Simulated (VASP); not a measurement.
# Equation of state: plane-wave cutoff (eV) in 8 materials

VASP 6.6.1, equation of state with PBE. Wanted: equilibrium volume within 0.2 %; bulk modulus within 1 %.

For each material the setting was tightened step by step while the others stayed fixed. A value counts as enough if it and every tighter one keep the quantity within half of the tolerance of the tightest run.

| Material | Equilibrium volume: plane-wave cutoff (eV) | Bulk modulus: plane-wave cutoff (eV) |
|---|---|---|
| BaTe (Fm-3m) | 180 | 280 |
| Mo (Im-3m) | 240 | 370 |
| Ir (Fm-3m) | 240 | 240 |
| TlBr (Pm-3m) | 240 | 490 |
| BN (P1) | 460 | 400 |
| LiCl (Fm-3m) | 580 | 500 |
| C (Fd-3m) | 600 | 460 |
| Li (Im-3m) | 750 | 650 |

Space groups are those of the cells as run; some cells were distorted on purpose.

Time and hardware: 8 timed runs behind this (PBE relaxation) took 6.1 to 60 min of wall time each (median 13 min), on 1 to 8 MPI ranks of various AMD EPYC and Intel Xeon processors. The hosts were shared with other jobs.
